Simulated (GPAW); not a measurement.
Runs of GPAW 26.7.0 on Te. Symmetry: P3_121, No. 152, trigonal system. The conventional cell has a = 4.454 Å, b = 4.454 Å, c = 5.924 Å, α = 90.00°, β = 90.00°, γ = 120.00°. Te (site symmetry 2) is surrounded by 2 Te at 2.86 Å. 

| cell | target pressure | gap on the mesh (eV) | pressure (GPa) |
| --- | --- | --- | --- |
| relaxed to 30 GPa | 30 GPa | none | 30.0 |
| relaxed to 10 GPa | 10 GPa | none | 10.0 |
| relaxed to 20 GPa | 20 GPa | none | 20.0 |
| relaxed to 2 GPa | 2 GPa | 0.45 | 2.0 |
| relaxed to 5 GPa | 5 GPa | (a) | 5.0 |

Alike in all rows: task relaxation of cell and atoms; level PBEsol; potentials or basis PAW data sets generated in the run's folder for this functional, pw; no spin polarisation; k mesh 5 × 5 × 4; cutoff (eV) 600; smearing fermi-dirac 0.05 eV.

**Question.** Fill in the values left out.

**Answer.** (a) 0.26.

Caveats: the real-space grid changes only in steps as the cell moves; spin-orbit coupling is left out, which moves the levels of the heavy elements (some runs); an odd mesh through Γ misses points on the zone boundary, where band edges often lie (some runs).

A k mesh can miss the band edges, and the runs leave out spin-orbit coupling on Te.

A gap of «none» marks a metal or a gap under the smearing width.

Time and hardware: 5 timed runs behind this (PBEsol cell relaxation; inputs of 3 atoms) took 5.9 to 8.4 min of wall time each (median 7.3 min), on one thread of Arm Neoverse V1. The hosts were shared with other jobs.
